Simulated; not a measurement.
## ZrH₂: course of a relaxation

These are results of an electronic-structure code, DFT r2SCAN, scalar-relativistic, plane waves, PAW, not measurements. Run with 500 eV cutoff, 10×10×8 k-mesh, Gaussian smearing of 0.10 eV, no spin polarisation.

What was changed: biaxial strain in the a-b plane, c and atoms relaxed: -6.0 %.

Command:

```bash
dft run input.yaml --threads 1 --pin off --max-ram 1331MiB --backend cpu --events-out ev --progress --plain --runs-dir out
```

Input:

```yaml
crystal:
  lattice:
    - [3.310468665, 0.0, 0.0]
    - [0.0, 3.310468665, 0.0]
    - [0.0, 0.0, 4.5892797179]
  atoms:
    - { symbol: Zr, position: [0.0, 0.0, 0.0] }
    - { symbol: Zr, position: [0.5, 0.5, 0.5] }
    - { symbol: H, position: [0.0, 0.5, 0.25] }
    - { symbol: H, position: [0.5, 0.0, 0.25] }
    - { symbol: H, position: [0.5, 0.0, 0.75] }
    - { symbol: H, position: [0.0, 0.5, 0.75] }
basis:
  ecutwfc: 500
kpoints:
  mp_grid: { grid: [10, 10, 8] }
hamiltonian:
  xc: r2scan
scf:
  occupations: { method: gaussian, width: 0.1 }
output:
  forces: true
  stress: true
  eigenvalues: true
relax:
  adjacent_minimum: "off"
  f_tol: 0.008
  max_steps: 40
  cell: { stress_tol: 0.015, fix: [a, b, gamma] }
```

F is the free energy. Steps run on the plane waves of an earlier cell, but the last one, and at times one on the way, on a freshly chosen basis, so a repeated geometry can differ a little in energy. The held parts of the cell keep their stress, so P needn't end at zero.

Steps:

| step | F − F(1) (eV) | largest force component (eV/Å) | V (Å³/atom) | P (GPa) |
| --- | --- | --- | --- | --- |
| 1 | 0.0000 | 0.000 | 8.382 | 15.73 |
| 2 | -0.1742 | 0.000 | 8.791 | 7.03 |
| 3 | -0.2526 | 0.000 | 9.200 | -0.16 |
| 4 | -0.2536 | 0.000 | 9.263 | -1.14 |
| 5 | -0.2536 | 0.000 | 9.257 | -1.05 |
| 6 | -0.2585 | 0.000 | 9.257 | -1.01 |
| 7 | -0.2585 | 0.000 | 9.261 | -1.08 |
| 8 | -0.2585 | 0.000 | 9.261 | -1.08 |

Relaxed structure:

```
CELL_PARAMETERS angstrom
3.31047 0.00000 0.00000
0.00000 3.31047 0.00000
0.00000 0.00000 5.07052
ATOMIC_POSITIONS crystal
Zr 0.00000 0.00000 0.00000
Zr 0.50000 0.50000 0.50000
H 0.00000 0.50000 0.25000
H 0.50000 0.00000 0.25000
H 0.50000 0.00000 0.75000
H 0.00000 0.50000 0.75000
```

It takes space group I4/mmm (No. 139, tetragonal). Conventional cell: a = 3.310 Å, b = 3.310 Å, c = 5.071 Å, α = 90.00°, β = 90.00°, γ = 90.00°. Zr (site symmetry 4/mmm) has 8 H at 2.08 Å as nearest neighbours. H (site symmetry -4m2) has 4 Zr at 2.08 Å and 4 H at 2.34 Å as nearest neighbours.

The run converged. The run took of the order of 40 core-seconds.